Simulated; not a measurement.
# SnO₂: from supercell energies to defect levels (Co on the Sn site)

The calculation used DFT PBE, scalar-relativistic, plane waves, PAW. (420 eV cutoff, 2×2×2 k-mesh, shifted by half a step, Gaussian smearing of 0.01 eV, collinear spin)

Host crystal, relaxed:

```yaml
crystal:
  lattice:
    - [4.78924, 0.00000, 0.00000]
    - [0.00000, 5.82418, 0.00000]
    - [0.00000, 0.00000, 5.30558]
  atoms:
    - { symbol: Sn, position: [0.50000, 0.66517, 0.75000] }
    - { symbol: Sn, position: [0.00000, 0.83483, 0.25000] }
    - { symbol: Sn, position: [0.50000, 0.33483, 0.25000] }
    - { symbol: Sn, position: [0.00000, 0.16517, 0.75000] }
    - { symbol: O, position: [0.73014, 0.60707, 0.07817] }
    - { symbol: O, position: [0.23014, 0.89293, 0.92183] }
    - { symbol: O, position: [0.76986, 0.89293, 0.57817] }
    - { symbol: O, position: [0.26986, 0.60707, 0.42183] }
    - { symbol: O, position: [0.73014, 0.39293, 0.57817] }
    - { symbol: O, position: [0.23014, 0.10707, 0.42183] }
    - { symbol: O, position: [0.76986, 0.10707, 0.07817] }
    - { symbol: O, position: [0.26986, 0.39293, 0.92183] }
```

The Co on the Sn site was set at (0.500, 0.665, 0.750) of the host cell, in a supercell of 48 sites (592 Å³), relaxed at fixed cell in each charge q. The host's Kohn–Sham gap is 0.99 eV and its static dielectric constant 13.5 (mean). For each charge: the supercell's free energy over the neutral one with q electrons exchanged at the valence band top, F(q) − F(0) + qE_v; the image-charge term; and the term that aligns the potential far from the defect with the host's.

| q | F(q) − F(0) + qE_v (eV) | image charge (eV) | alignment (eV) |
| --- | --- | --- | --- |
| +1 | -0.305 | 0.183 | -0.316 |
| 0 | 0.000 | 0.000 | 0.000 |
| -1 | 1.148 | 0.183 | 0.188 |

Add the terms and find the levels between neighbouring charges, ε(q/q′) = [A(q′) − A(q)]/(q − q′), with and without the two corrections.

A(q): -0.438 eV for +1, 0.000 eV for 0, 1.519 eV for -1.
| level | corrected (eV over E_v) | uncorrected (eV) |
| --- | --- | --- |
| (+1/0) | 0.44 | 0.31 |
| (0/-1) | 1.52 | 1.15 |

As a check, a point charge in a simple cubic cell of this volume has q²αe²/(2εL) = 0.180 q² eV (e² = 14.40 eV Å, α = 2.837, L = 8.40 Å); the shape of the real cell and the anisotropy of ε can change it somewhat. The term grows as q², so it pushes donor levels down and acceptor levels up.

Which of these charges is lowest with the Fermi level at the valence band top, at mid-gap and at the conduction band bottom?

The line A(q) + qE_F that lies lowest gives the charge: +1 at E_F = 0.00 eV, 0 at E_F = 0.49 eV, 0 at E_F = 0.99 eV. (0/-1) falls outside this Kohn–Sham gap, so the change of charge isn't reached within it; the real gap is usually wider and may hold a localised level, while a level that comes from a carrier in the host's bands only marks the band edge and moves with it. Charges beyond those computed could lie lower near the band edges.

The neutral defect forms at 3.50 eV with atoms taken from and returned to the elements. What are the formation energies at those three Fermi levels, and what share of sites would hold the defect at 1200 K with E_F at mid-gap, if the host still stood at that temperature?

E_f = E_f(0) + A(q) + qE_F = 3.06, 3.50, 3.50 eV. In the dilute limit the share is exp(−E_f/k_BT) = exp(−3.500/0.1034) = 2.0×10⁻¹⁵, leaving out degeneracy and vibrational entropy. Both elements stand at their elemental potentials, a limit that the host or competing compounds often put out of reach. The small cell and the narrow Kohn–Sham gap leave errors of tenths of an eV or more, which change the share by orders of magnitude.

Run times: 7 of the runs behind this (inputs of 2 to 48 atoms) took 6.6 s to 4.6 min of wall time each (median 45 s), on 1 to 4 threads of Intel Xeon 6975P-C (Granite Rapids), where recorded. Among them: PBE single point, 9 s on 4 threads; PBE relaxation (3 runs), 3.4 to 4.6 min each on 4 threads. Launch command of the longest: `dft run input.yaml --threads 4 --pin off --max-ram 10240MiB --backend cpu --events-out ev --progress --plain --runs-dir out`. This isn't a like-for-like benchmark. Some machines were shared, and the program was a development build.
